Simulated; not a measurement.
Input and command of a calculation (plane waves; scalar-relativistic PAW potentials unless the input names others):

```yaml
crystal:
  lattice:
    - [3.743132998, 0.0, 0.0]
    - [-1.871566499, 3.241648266, 0.0]
    - [0.0, 0.0, 7.266139484]
  atoms:
    - { symbol: Pt, position: [0.3333333333, 0.6666666667, 0.2603218497] }
    - { symbol: Pt, position: [0.6666666667, 0.3333333333, 0.75] }
    - { symbol: Pb, position: [0.0, 0.0, 0.0] }
    - { symbol: Pb, position: [0.0, 0.0, 0.5] }
basis:
  ecutwfc: 420
kpoints:
  mp_grid: { grid: [12, 12, 8] }
hamiltonian:
  xc: pbesol
scf:
  occupationss: { method: gaussian, width: 0.15 }
  max_iter: 50
output:
  forces: true
  eigenvalues: true
  stress: true
```

```bash
dft run input.yaml --threads 1 --pin off --max-ram 2560MiB --backend cpu --events-out ev --progress --plain --runs-dir out
```

Task: What will the program do with this input?

Result: The program refuses it, because of a misspelt key (the key scf.occupations typed as occupationss). With the key spelt rightly it is accepted.

Abridged log:
```
Error: YAML parse error: error: line 18 column 3: unknown field `occupationss`, expected one of max_iter, algorithm, n_extra_bands, self_checks, convergence, lower_state_search, omitted_lower_state_checks, lower_solution_reach, mixing, occupations, eigensolver, initial_density, exx
  --> <input>:18:3
   |
16 |   xc: pbesol
17 | scf:
18 |   occupationss: { method: gaussian, width: 0.15 }
   |   ^ unknown field `occupationss`, expected one of max_iter, algorithm, n_extra_bands, self_checks, convergence, lower_state_search, omitted_lower_state_checks, lower_solution_reach, mixing, occupations, eigensolver, initial_density, exx
19 |   max_iter: 50
20 | output:
   |
```